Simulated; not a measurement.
A run on Na3Hg that went wrong

Intended: Na3Hg, PBE, plane waves and PAW. The input:

```yaml
crystal:
  lattice:
    - [2.6879189201, 1.5518707121, 4.4008642451]
    - [-2.6879189201, 1.5518707121, 4.4008642451]
    - [0.0, -3.1037414242, 4.4008642451]
  atoms:
    - { symbol: Na, position: [0.5, 0.5, 0.5] }
    - { symbol: Na, position: [0.25036558, 0.25036558, 0.25036558] }
    - { symbol: Na, position: [0.74963442, 0.74963442, 0.74963442] }
    - { symbol: Hg, position: [0.0, 0.0, 0.0] }
basis:
  ecutwfc: 420
kpoints:
  mp_grid: { grid: [9, 9, 9] }
hamiltonian:
  xc: hse
scf:
  occupations: { method: gaussian, width: 0.1 }
output:
  forces: true
  stress: true
  eigenvalues: true
```

Output, shortened:

```text
Error: YAML parse error: error: line 16 column 7: hamiltonian.xc: unknown variant `hse`, expected one of `lda`, `lda-pw`, `pw92`, `pbe`, `pbesol`, `rpbe`, `revpbe`, `blyp`, `pbe0`, `revpbe0`, `b3lyp`, `b3lyp5`, `hse06`, `wpbeh`, `hiss`, `lc_wpbe`, `cam_b3lyp`, `hf`, `r2scan`, `r2scanh`, `r2scan0`, `r2scan50`
  --> <input>:16:7
   |
14 |   mp_grid: { grid: [9, 9, 9] }
15 | hamiltonian:
16 |   xc: hse
   |       ^ hamiltonian.xc: unknown variant `hse`, expected one of `lda`, `lda-pw`, `pw92`, `pbe`, `pbesol`, `rpbe`, `revpbe`, `blyp`, `pbe0`, `revpbe0`, `b3lyp`, `b3lyp5`, `hse06`, `wpbeh`, `hiss`, `lc_wpbe`, `cam_b3lyp`, `hf`, `r2scan`, `r2scanh`, `r2scan0`, `r2scan50`
17 | scf:
18 |   occupations: { method: gaussian, width: 0.1 }
   |
```

**Question.** What is the cause?
A. A functional's name that the program doesn't know
B. Lattice vectors converted from bohr twice
C. A Hubbard U on a shell that the atom lacks
D. A smearing wider than the gap allows
E. A total moment locked at a wrong value

**Answer.** A. The name isn't in the program's list. The cure is a listed name.

The change to the input:

```diff
 hamiltonian:
-  xc: hse
+  xc: pbe
```

Result of the mended run: a pressure of 0.76 GPa, a largest force of 0.006 eV/Å.